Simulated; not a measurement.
**Ba3V2O8: reading a single point**

```
Ba V O
1.0
     5.80796    0.00000    0.00000
    -2.90398    5.02984    0.00000
    -2.90398    1.67661    7.15569
Ba V O
3 2 8
Cartesian
  0.0000 0.0000 0.0000
  2.9040 1.6766 2.7521
  -2.9040 5.0298 4.4036
  0.0000 3.3532 1.5883
  0.0000 3.3532 5.5673
  1.4081 4.1662 2.1727
  -1.4081 4.1662 2.1727
  0.0000 1.7272 2.1727
  0.0000 4.9792 4.9830
  1.4081 2.5402 4.9830
  -1.4081 2.5402 4.9830
  -2.9040 5.0298 7.0454
  2.9040 1.6766 0.1103
```

Level: r2SCAN, no spin polarisation; 500 eV; 5×5×5 Γ-centred mesh; fermi-dirac occupations (width 0.0131 eV); the program, fixed geometry.

(1) What is the band gap?

(2) What is the formation energy?

(3) Is the cell too large or too small?

(4) What is the character of the valence top and the conduction bottom?

(5) Where is the largest force?

Origin: a database entry at a rescaled volume. Caveats: no spin polarisation, so a magnetic state may lie lower.

Results:

(1) The gap is 4.12 eV, indirect (the least direct gap found is 4.28 eV).

(2) -3.14 eV an atom against the elements' usual phases (free molecules for gases, crystals otherwise, with no correction for O₂ or N₂), so it is bound against them; other compounds may still compete. Relaxing would lower it.

(3) The pressure is -1.8 GPa (compression positive), so with the atoms held at these fractions the cell would first shrink.

(4) Within 0.7 eV of the edges, the states project mainly on O p (97 %) below the gap and on V d (67 %) and O p (26 %) above it.

(5) The largest is on O6 (and as large on other atoms): 0.41 eV/Å, components (-0.32, -0.19, -0.16). It makes 4° with the line to a nearest neighbour, V4 at 1.73 Å, pointing towards it.

Cost: the run behind this (13 atoms in its input) needed 1.8 min on one thread (processor not recorded). The program was a development build.
